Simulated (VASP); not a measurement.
Write the native input for VASP 6.6.1 that does the following.

```
Task                   : single point
Functional             : PBE
Potentials or basis    : VASP PAW PBE potentials, release 64 (Al, Ga_d, N)
Cutoff                 : 520 eV
k mesh                 : 4 × 4 × 4
Occupations            : gaussian, width 0.1 eV
Spin                   : no spin polarisation
Dipole correction      : no
Further INCAR settings : ALGO = Normal; EDIFF = 1e-06; NBANDS = 31
```

The structure of Al3GaN4 lies in POSCAR:

```
Al3GaN4
1.0
    4.4014385300      0.0000000000      0.0000000000
    0.0000000000      4.4014385300      0.0000000000
    0.0000000000      0.0000000000      4.4014385300
Al Ga N
3 1 4
Direct
    0.5000000000      0.5000000000      0.0000000000
    0.5000000000      0.0000000000      0.5000000000
    0.0000000000      0.5000000000      0.5000000000
    0.0000000000      0.0000000000      0.0000000000
    0.7441634300      0.7441634300      0.2558365700
    0.7441634300      0.2558365700      0.7441634300
    0.2558365700      0.7441634300      0.7441634300
    0.2558365700      0.2558365700      0.2558365700
```

The cell comes from a database or a generator and needn't be the stable form of this composition.

These files were run (other wordings do the same):

INCAR

```
PREC = Accurate
ENCUT = 520
EDIFF = 1E-6
ISMEAR = 0
SIGMA = 0.1
LREAL = F
LASPH = T
NELM = 60
ALGO = Normal
ISIF = 2
LWAVE = F
LCHARG = F
GGA = PE
NBANDS = 31
```

KPOINTS

```
regular mesh
0
Gamma
  4 4 4
```

Potentials or basis: VASP PAW PBE potentials, release 64 (Al, Ga_d, N).

Run with:

```console
$ cat potpaw_PBE.64/Al/POTCAR potpaw_PBE.64/Ga_d/POTCAR potpaw_PBE.64/N/POTCAR > POTCAR
$ mpirun -np 1 vasp_std > vasp.out
```

It gave:

* Pressure: 4.8 GPa
* Largest force: 0.039 eV/Å
* Band gap on the k mesh: 3.45 eV, direct

Run time: 26 s on 1 thread of Intel(R) Xeon(R) Platinum 8488C (Sapphire Rapids), on a shared host, peak memory 0.2 GiB.
